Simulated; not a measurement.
## PbO2: the effect of target pressure

Crystal: PbO2.

```
Pb O
1.0
     0.00000    2.70199    2.70199
     2.70199    0.00000    2.70199
     2.70199    2.70199    0.00000
Pb O
1 2
Direct
  0.00000 0.00000 0.00000
  0.75000 0.75000 0.75000
  0.25000 0.25000 0.25000
```

The cell comes from a database or a generator and needn't be the stable form of this composition.

Alike in all runs:

| Property | Result |
| --- | --- |
| Program | unnamed code |
| Task | relaxation of cell and atoms |
| Functional | PBEsol |
| Potentials or basis | built-in PAW |
| Cutoff | 420 eV (not typed: the program's choice for these potentials) |
| k mesh | 9 × 9 × 9 |
| Occupations | fermi-dirac, width 0.05 eV |
| Spin | no spin polarisation |

Each run relaxes the cell or the atoms first.

```csv
target pressure,relaxed volume (Å³/atom)
0 GPa,12.63
2 GPa,12.47
5 GPa,12.25
10 GPa,11.92
20 GPa,?
30 GPa,10.97
```

Task: What does the run with target pressure 20 GPa give?

Result: Relaxed volume 11.39 Å³/atom.

Worked out: In Murnaghan's law V^(-B') rises as a straight line in P. The other rows fit best with B' = 4.6, V0 = 12.63 Å³/atom and B0 = 151 GPa, which gives 11.39 Å³/atom at 20 GPa, against the run's 11.39.

Caveats: the plane-wave basis is chosen anew once the cell has moved, so the energies of steps on either side of that aren't comparable; the PAW data sets come from PBE, with cores solved anew for the run's functional, which leaves a small shift of forces and pressure; the volume moved by over 15 % (some runs).

Timing: 6 timed runs behind this (PBEsol cell relaxation; inputs of 3 atoms) needed 5.4 to 6.2 s of wall time each (median 5.8 s), on 2 threads of Arm Neoverse V2. Launch command: `dft run input.yaml --threads 2 --pin off --max-ram 5632MiB --backend cpu --events-out ev --progress --plain --runs-dir out`. The hosts were shared, and the program was a development build.
